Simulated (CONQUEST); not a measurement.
The system is Pb.

```
CELL_PARAMETERS angstrom
3.50021 0.00000 0.00000
0.00000 3.50021 0.00000
0.00000 0.00000 4.95004
ATOMIC_POSITIONS crystal
Pb 0.00000 0.00000 0.00000
Pb 0.50000 0.50000 0.50000
```

Base run:

| Item | Value |
| --- | --- |
| Program | CONQUEST 1.3 |
| Functional | PBE |
| Potentials or basis | PseudoDojo NC PBE, DZP, grid cutoff 120 Ha |
| k mesh | 8 × 8 × 6 |
| Occupations | fermi-dirac, width 0.05 eV |
| Spin | no spin polarisation |

Its results: band gap on the k mesh none (metal or under the smearing width); pressure 3.0 GPa.

The run is repeated on the same cell with these changes: potentials or basis from PseudoDojo NC PBE, DZP, grid cutoff 120 Ha to PseudoDojo NC PBE, SZP, grid cutoff 120 Ha. What comes out?

Band gap on the k mesh none (metal or under the smearing width); pressure 4.1 GPa.

Caveats: the box holds several primitive cells, so bands are folded and the points are those of the box's own zone; the basis of atomic orbitals isn't converged, which shifts pressures, moduli and gaps; the atomic basis is small (some runs); the run breaks the cell's symmetry a little (some runs).

Cost: of two timed runs behind this (PBE single point), the shorter took 12 s of wall time and the longer 27 s, on one thread of AMD EPYC 9R45 (Zen 5) or Intel Xeon Platinum 8488C (Sapphire Rapids). Launch command: `Conquest`. The hosts were shared with other jobs.
